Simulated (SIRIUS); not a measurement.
The system is CdAs2.

```
Cd As
1.0
    -4.01906    4.01906    2.36282
     4.01906   -4.01906    2.36282
     4.01906    4.01906   -2.36282
Cd As
2 4
Direct
  0.00000 0.00000 0.00000
  0.75000 0.25000 0.50000
  0.43671 0.62500 0.31171
  0.87500 0.68671 0.31171
  0.31329 0.12500 0.68829
  0.37500 0.56329 0.68829
```

The cell is a database's computed one.

Base run:

```yaml
Program: SIRIUS 7.12.0
Functional: PBEsol
Potentials_or_basis: all-electron FP-LAPW
Cutoff: 186 eV
Basis: apw+lo standard
k_mesh: 7 × 7 × 7
Occupations: fermi-dirac, width 0.05 eV
Spin: no spin polarisation
```

Its results: band gap on the k mesh 0.23 eV, indirect (least direct gap 1.04 eV); largest force 0.094 eV/Å.

Task: The run is repeated on the same cell with these changes: functional from PBEsol to LDA. What comes out?

Result: Band gap on the k mesh 0.16 eV, indirect (least direct gap 0.96 eV); largest force 0.006 eV/Å.

A k mesh can miss the band edges.

Wall-clock times with 6 atoms in the input: LDA band structure, 16 min; PBEsol band structure, 19 min. They ran on one thread of Intel Xeon Platinum 8259CL (Skylake/Cascade Lake). This isn't a like-for-like benchmark. The hosts were shared with other jobs.
